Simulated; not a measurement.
HgSe: single point with r2SCAN

The system is HgSe.

```xyz
2
Lattice="4.2978 0.0000 0.0000 2.1489 3.7220 0.0000 2.1489 1.2407 3.5091" Properties=species:S:1:pos:R:3 pbc="T T T"
Hg    6.4350    3.7235    0.0087
Se    6.4437    3.7471    2.6343
```

The cell isn't the ideal one: atoms moved at random, drawn with an rms of 0.02 Å.

* Program: an electronic-structure code
* Task: single point
* Functional: r2SCAN
* Potentials or basis: built-in PAW
* Cutoff: 500 eV (not typed: the program's choice for these potentials)
* k mesh: 6 × 6 × 6
* Occupations: gaussian, width 0.01 eV
* Spin: spin-orbit coupling, no magnetisation

```
Pressure               : 2.4 GPa
Largest force          : 0.087 eV/Å
Band gap on the k mesh : 0.01 eV, direct
```

Forces on the atoms (eV/Å):
```
Hg   0.033  0.078 -0.019
Se  -0.033 -0.078  0.019
```

Stress tensor (GPa, compression positive):
```
2.64 0.13 0.10
0.13 2.00 0.22
0.10 0.22 2.49
```

Levels at points of the mesh, in eV from the valence-band top:
```tsv
k point	band 32	band 33	band 34	band 35	band 36	band 37	band 38	band 39	band 40	band 41
(0.00, 0.00, 0.00)	-0.70	-0.22	-0.22	0.00	0.00	0.01	0.01	4.81	4.81	6.25
(0.00, 0.00, -0.50)	-5.70	-1.20	-1.20	-1.00	-1.00	1.34	1.34	6.21	6.21	6.85
(0.00, -0.50, 0.00)	-5.66	-1.15	-1.15	-0.97	-0.97	1.27	1.27	6.18	6.18	6.82
(0.00, -0.50, -0.50)	-5.15	-2.49	-2.49	-2.47	-2.47	2.97	2.97	3.20	3.20	8.81
(-0.50, 0.00, 0.00)	-5.70	-1.20	-1.20	-1.00	-1.00	1.33	1.33	6.20	6.20	6.85
(-0.50, 0.00, -0.50)	-5.15	-2.49	-2.49	-2.47	-2.47	2.97	2.97	3.20	3.20	8.81
(-0.50, -0.50, 0.00)	-5.15	-2.49	-2.49	-2.47	-2.47	2.97	2.97	3.20	3.20	8.81
(-0.50, -0.50, -0.50)	-5.71	-1.21	-1.21	-1.02	-1.02	1.36	1.36	6.22	6.22	6.86
```

Wall time 60 s on 2 threads of Arm Neoverse V2, on a shared host, peak memory 1 GiB.

Caveat: the PAW data sets come from PBE, with cores solved anew for the run's functional, which leaves a small shift of forces and pressure.
